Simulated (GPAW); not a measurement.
Wanted: an ASE script for a GPAW 26.7.0 run.

| Quantity | Value |
| --- | --- |
| Task | relaxation of cell and atoms |
| Functional | PBE |
| Dispersion | D3 |
| Potentials or basis | GPAW PAW data sets (gpaw-data 1.2.1) |
| Cutoff | 600 eV |
| Basis | pw |
| k mesh | 7 × 7 × 5 |
| Occupations | fermi-dirac, width 0.05 eV |
| Spin | no spin polarisation |
| Maxiter | 150 |
| Optimizer | FIRE |
| Fmax | 0.02 eV/Å |
| Max steps | 100 |

Crystal: TiSi.

```
Ti Si
1.0
     1.81618   -2.11762    0.00000
     1.81618    2.11762    0.00000
     0.00000    0.00000    3.80393
Ti Si
1 1
Direct
  0.50000 0.50000 0.00000
  0.00000 0.00000 0.50000
```

The cell comes from a database or a generator and needn't be the stable form of this composition.

One way to write it, as run:

run.py

```python
from ase import Atoms
from ase.calculators.mixing import SumCalculator
from ase.filters import FrechetCellFilter
from ase.io import write
from ase.optimize import FIRE
from dftd3.ase import DFTD3
from gpaw import GPAW, PW

atoms = Atoms(['Ti', 'Si'],
              cell=[[1.816178, -2.117624, 0.0],
                    [1.816178, 2.117624, 0.0],
                    [0.0, 0.0, 3.803934]],
              scaled_positions=[[0.5, 0.5, 0.0],
                                [0.0, 0.0, 0.5]],
              pbc=True)

calc = GPAW(mode=PW(600),
            xc='PBE',
            kpts={'size': (7, 7, 5), 'gamma': True},
            occupations={'name': 'fermi-dirac', 'width': 0.05},
            nbands=18,
            convergence={'density': 1e-05, 'energy': 1e-05},
            maxiter=150,
            txt='gpaw.txt')
atoms.calc = SumCalculator([calc, DFTD3(method='pbe', damping='d3zero')])
opt = FIRE(FrechetCellFilter(atoms), trajectory='relax.traj', logfile='-')
done = opt.run(fmax=0.02, steps=100)
calc.write('gs.gpw')
write('result.traj', atoms)
print('Converged:', done)
print('Cell:', atoms.cell.cellpar().round(4))
print('Volume:', round(atoms.get_volume(), 4))
print(atoms.get_scaled_positions().round(5))
```

Potentials or basis: GPAW PAW data sets (gpaw-data 1.2.1), pw.

Run with:

```console
$ OMP_NUM_THREADS=1 python run.py
```

It gave:

- Relaxed volume: 14.02 Å³/atom
- Relaxed cell: a = 2.734 Å, b = 2.734 Å, c = 3.780 Å, α = 90.00°, β = 90.00°, γ = 96.88°
- Space group after relaxing (to 0.05 Å): Cmmm (No. 65)
- Energy gained by relaxing: 10.3 meV/atom
- Ionic steps: 31
- Pressure after relaxing: 0.1 GPa
- Band gap on the k mesh: none (metal or under the smearing width)
- Dispersion energy per atom: -0.400 eV

Caveat: the real-space grid changes only in steps as the cell moves; pairwise dispersion overbinds metals, which lowers pressure and volume.

It took 2.3 min on 1 thread of Intel(R) Xeon(R) 6975P-C (Granite Rapids), with other jobs on the host, peak memory 0.23 GiB.
